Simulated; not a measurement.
MnAu4:

```
CELL_PARAMETERS angstrom
-3.26528 3.26528 2.00106
3.26528 -3.26528 2.00106
3.26528 3.26528 -2.00106
ATOMIC_POSITIONS crystal
Au 0.60154 0.20461 0.80616
Au 0.79539 0.60154 0.39693
Au 0.20461 0.39846 0.60307
Au 0.39846 0.79539 0.19384
Mn 0.00000 0.00000 0.00000
```

The cell is a database's computed one.

A run of the program on this cell left the log below. Logs are shortened: lines on timing, memory, paths and dates and some standing lists are left out, and cuts for length are marked.

```text
Warning: RAYON_NUM_THREADS=2 ignored (pool sized by the plan → 2); use --threads N
Engine: dft, x86_64-unknown-linux-gnu
Pseudopotentials: kind: paw
Pseudopotential: Au, paw, valence charge 19, recommended cutoff 420 eV (normal), Au.paw
Pseudopotential: Mn, paw, valence charge 15, recommended cutoff 420 eV (normal), Mn.paw
Functional definition: PBE
  parameter kappa = 0.804
  parameter beta = 0.06672455060314922
  exchange = pbe_x(kappa = kappa, mu = beta*pi^2/3)
  correlation = pbe_c(beta = beta)
Crystal: 5 atoms, lattice volume = 85.341 Å³
Basis set: ecut = 420 eV, 1671 PW (Γ), exchange–correlation on 72×72×72 points (8 copies of the dense FFT grid, shifted against one another)
Bands: 57, of which v1, the nominal top of the filled ones, is band 46 counted from 1 (45 counted from 0)
Symmetry: 8 space group operations
Space group: I4/m (ITA 87), of the structure as read, at distance tolerance 4.4e-5 Å
Magnetic group: BNS 87.75 (UNI 735), of the structure as read, at distance tolerance 4.4e-5 Å
k-points: 78 of 512
[... 40 lines left out ...]
  E_band       = -1137.797301
  E_kinetic    = 2717.628235
  E_local      = -8945.094651  (includes V_loc(G=0)·N_el)
  E_nonlocal   = 543.761180
  E_hartree    = 3770.736095
  E_xc         = -1024.340099
  E_vxc        = -1244.592963  (∫ρ·V_xc dr)
  E_paw        = -40130.707555  (= ΣΔE_a)
  E_vpaw       = -1750.979610  (= ΣTr[D̂ρ^β])
  E_aug_tail   = 0.005788  (compensation charges beyond the density's cutoff)
  E_ewald      = -13428.530447
  E_smearing   = -0.000112  (= −TS)
  E_closure    = -0.000000  (closes the sum)
  Σ components = -56496.541566   (vs F -56496.541566, Δ=0.00e0)
--- Forces (eV/Å), atoms counted from 1 ---
  atom   1  Au     0.03148357     0.00329068     0.00000000
  atom   2  Au     0.00329068    -0.03148357     0.00000000
  atom   3  Au    -0.00329068     0.03148357     0.00000000
  atom   4  Au    -0.03148357    -0.00329068     0.00000000
  atom   5  Mn     0.00000000     0.00000000     0.00000000
  max |Σ_I F_I| component: 1.39e-17 eV/Å
--- Stress (GPa, compression-positive) ---
        2.015120       0.000000       0.000000
       -0.000000       2.015120       0.000000
       -0.000000       0.000000       1.980606
  P = ⅓ Tr σ = 2.0036 GPa (20.036 kbar)
--- Band table (eV; the first three rows and the last of 156) ---
  k-point 0 ↑: bands = ["-86.5640", "-86.5529", "-86.5524", "-86.5524", "-62.4016", "-38.0747", "-38.0542", "-38.0358", "-38.0358", "-38.0301", "-38.0301", "-38.0135", "-37.9879", "-37.9676", "-37.9338", "-37.9210", "-37.9210", "-31.1567", "-31.1567", "-31.1267", "9.5197", "13.1020", "13.1020", "13.3722", "13.4802", "13.5744", "13.6079", "13.7154", "13.7154", "13.9401", "13.9401", "14.3418", "14.3426", "14.8192", "14.8192", "15.6049", "15.7670", "15.8519", "15.8519", "15.8898", "16.6353", "16.7173", "16.8502", "16.9205", "17.2771", "17.2771", "20.1370", "20.7027", "20.7027", "21.3953", "26.1732", "26.2723", "26.2723", "26.7812", "26.8693", "26.8693", "27.0241"]
  k-point 1 ↑: bands = ["-86.5637", "-86.5538", "-86.5524", "-86.5520", "-62.4016", "-38.0744", "-38.0553", "-38.0388", "-38.0380", "-38.0302", "-38.0291", "-38.0042", "-37.9848", "-37.9682", "-37.9352", "-37.9260", "-37.9213", "-31.1567", "-31.1566", "-31.1267", "9.6568", "12.8785", "13.0882", "13.1514", "13.4168", "13.4311", "13.6002", "13.7780", "13.7849", "13.9861", "14.0271", "14.3243", "14.7760", "14.7799", "14.8888", "15.6201", "15.7149", "15.7550", "15.8613", "16.0342", "16.6416", "16.6554", "16.7518", "16.8249", "17.3363", "17.4103", "19.0708", "20.6030", "20.8071", "22.6960", "25.2997", "25.9550", "26.0196", "26.3312", "26.5359", "27.4604", "27.8555"]
  k-point 2 ↑: bands = ["-86.5627", "-86.5553", "-86.5522", "-86.5516", "-62.4016", "-38.0777", "-38.0521", "-38.0481", "-38.0403", "-38.0304", "-38.0176", "-37.9897", "-37.9786", "-37.9699", "-37.9399", "-37.9392", "-37.9220", "-31.1569", "-31.1566", "-31.1267", "10.0567", "12.5658", "12.8557", "12.9338", "13.1437", "13.3404", "13.4299", "13.8609", "13.9406", "13.9723", "14.3534", "14.3860", "14.6996", "15.0661", "15.1896", "15.5213", "15.6568", "15.7884", "16.0172", "16.2709", "16.2983", "16.6477", "16.7180", "16.9054", "17.4278", "17.4997", "17.9519", "20.3785", "21.0244", "24.0256", "24.7317", "25.1972", "25.4088", "25.6508", "26.5281", "27.9202", "28.5641"]
  k-point 77 ↓: bands = ["-86.5242", "-86.5242", "-86.5220", "-86.5190", "-58.0801", "-38.0447", "-38.0166", "-37.9915", "-37.9890", "-37.9890", "-37.9446", "-37.9385", "-37.9385", "-37.9313", "-37.9313", "-37.9210", "-37.8963", "-26.9068", "-26.9068", "-26.9034", "12.3419", "12.3419", "12.3764", "12.6042", "13.0157", "13.1809", "13.1974", "13.3530", "13.9360", "13.9360", "14.5196", "14.5196", "15.0766", "15.7004", "15.8189", "16.0471", "16.0471", "16.0496", "16.6972", "16.8383", "16.8383", "16.9828", "17.2847", "17.2847", "20.4906", "20.5076", "20.5076", "20.5267", "20.6776", "20.7830", "25.8368", "28.8204", "28.8205", "29.8619", "30.2124", "30.2124", "30.7826"]
```

Task: Write the input and the command behind it.

Result: Single point with PBE, collinear spin, ferromagnetic start. The files as run (others can give the same):

input.yaml
```yaml
crystal:
  lattice:
    - [-3.2652766479, 3.2652766479, 2.0010586799]
    - [3.2652766479, -3.2652766479, 2.0010586799]
    - [3.2652766479, 3.2652766479, -2.0010586799]
  atoms:
    - { symbol: Au, position: [0.601544965, 0.204611735, 0.8061567] }
    - { symbol: Au, position: [0.795388265, 0.601544965, 0.39693323] }
    - { symbol: Au, position: [0.204611735, 0.398455035, 0.60306677] }
    - { symbol: Au, position: [0.398455035, 0.795388265, 0.1938433] }
    - { symbol: Mn, position: [0.0, 0.0, 0.0], spin: 4.0 }
hamiltonian:
  xc: pbe
  pseudopotentials: { kind: paw }
magnetization:
  spin_polarized: true
kpoints:
  mp_grid: { grid: [8, 8, 8] }
scf:
  occupations: { method: gaussian, width: 0.013 }
output:
  forces: true
  stress: true
  eigenvalues: true
```

Potentials or basis: built-in PAW.
The run is started by
```bash
$ dft run input.yaml --threads 2 --pin off --max-ram 5632MiB --backend cpu --events-out ev --progress --plain --runs-dir out
```

The PBE single point behind this (5 atoms in its input) needed 20 s on 2 threads of Intel Xeon 6975P-C (Granite Rapids), with a peak memory of 0.8 GiB. The host was shared, so the time is rough. The program was a development build.
